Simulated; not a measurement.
Theory: DFT PBE, scalar-relativistic, plane waves, PAW.

Structure of ScIn$_{3}$:

```xyz
4
Lattice="4.5372 0.0000 0.0000 0.0000 4.5372 0.0000 0.0000 0.0000 4.5372" Properties=species:S:1:pos:R:3 pbc="T T T"
Sc    0.0000    0.0000    0.0000
In    0.0000    2.2686    2.2686
In    2.2686    0.0000    2.2686
In    2.2686    2.2686    0.0000
```

Plane waves to 420 eV, a k mesh through Γ of 10×10×10 on the computed 4-atom cell and Gaussian smearing (0.10 eV); no spin polarisation.

Levels along Γ–X–M–Γ–R–X | R–M, in eV from the Fermi level, sorted by energy at each point. Points in fractions of the primitive reciprocal vectors: Γ (0.000 0.000 0.000), X (0.000 0.500 0.000), M (0.500 0.500 0.000), R (0.500 0.500 0.500).
```tsv
point	k (1/Å, with 2π)	band 22	band 23	band 24	band 25	band 26	band 27	band 28
Γ	0.000	-2.60	-1.87	-1.87	-1.87	1.27	1.27	1.27
-	0.099	-2.56	-1.85	-1.85	-1.41	1.24	1.24	1.27
-	0.198	-2.47	-1.78	-1.78	-0.82	1.18	1.18	1.27
-	0.297	-2.31	-1.67	-1.67	-0.32	1.11	1.11	1.24
-	0.396	-2.09	-1.56	-1.56	0.14	0.62	1.08	1.08
-	0.495	-1.81	-1.45	-1.45	0.03	0.57	1.09	1.09
-	0.594	-1.46	-1.38	-1.38	-0.50	0.96	1.14	1.14
X	0.692	-1.35	-1.35	-1.17	-0.86	1.16	1.17	1.17
-	0.791	-2.02	-1.32	-0.98	-0.54	0.82	0.86	1.30
-	0.890	-2.80	-1.36	-1.21	0.08	0.48	0.64	1.36
-	0.989	-3.55	-1.95	-1.04	0.19	0.61	0.64	1.41
-	1.088	-4.27	-2.61	-0.83	-0.04	0.81	0.98	1.45
-	1.187	-4.93	-3.23	-0.61	-0.21	1.06	1.09	1.49
-	1.286	-5.49	-3.71	-0.42	-0.31	1.08	1.33	1.52
M	1.385	-5.78	-3.92	-0.35	-0.35	1.07	1.46	1.54
-	1.525	-5.54	-3.52	-0.48	-0.28	0.98	1.32	1.49
-	1.665	-5.17	-2.58	-0.80	-0.11	0.37	1.36	1.54
-	1.804	-4.72	-1.47	-1.14	-0.27	0.17	1.15	1.86
-	1.944	-4.15	-1.44	-0.97	-0.20	0.51	0.71	1.84
-	2.084	-3.52	-1.68	-1.36	-0.12	0.70	0.87	1.53
-	2.224	-2.91	-1.82	-1.69	-1.13	1.15	1.18	1.33
Γ	2.364	-2.60	-1.87	-1.87	-1.87	1.27	1.27	1.27
-	2.535	-3.21	-2.14	-1.11	-1.11	1.11	1.11	1.36
-	2.707	-3.89	-2.67	-0.17	-0.17	0.71	0.71	1.48
-	2.878	-4.39	-3.13	-0.54	-0.54	1.20	1.20	1.43
-	3.049	-4.70	-3.40	-1.38	-1.38	0.23	1.63	1.63
-	3.221	-4.83	-3.46	-2.13	-2.13	-1.24	1.74	1.74
-	3.392	-4.84	-3.49	-2.68	-2.68	-2.48	1.50	1.75
R	3.563	-4.83	-3.93	-2.88	-2.88	-2.88	1.17	1.75
-	3.703	-4.76	-3.48	-2.82	-2.79	-2.55	1.39	1.74
-	3.843	-4.55	-3.08	-2.63	-2.53	-1.58	1.59	1.80
-	3.983	-4.21	-2.71	-2.33	-2.07	-0.42	1.51	1.82
-	4.123	-3.71	-2.28	-1.93	-1.43	0.63	1.40	1.74
-	4.263	-3.05	-1.84	-1.48	-0.61	0.91	1.29	1.38
-	4.403	-2.23	-1.49	-1.06	-0.17	0.33	1.21	1.33
X	4.543	-1.35	-1.35	-1.17	-0.86	1.16	1.17	1.17
R	4.543	-4.83	-3.93	-2.88	-2.88	-2.88	1.17	1.75
-	4.641	-4.91	-3.59	-2.95	-2.74	-2.74	1.29	1.73
-	4.740	-5.10	-3.13	-2.94	-2.38	-2.38	1.49	1.70
-	4.839	-5.32	-3.37	-2.17	-1.90	-1.90	1.54	1.66
-	4.938	-5.51	-3.59	-1.37	-1.37	-1.33	1.52	1.61
-	5.037	-5.66	-3.77	-0.87	-0.87	-0.43	1.49	1.57
-	5.136	-5.75	-3.88	-0.49	-0.49	0.48	1.47	1.55
M	5.235	-5.78	-3.92	-0.35	-0.35	1.07	1.46	1.54
```

Cost: 1 run of about 0.69 core-minutes, on Arm Neoverse V1 (shared hosts).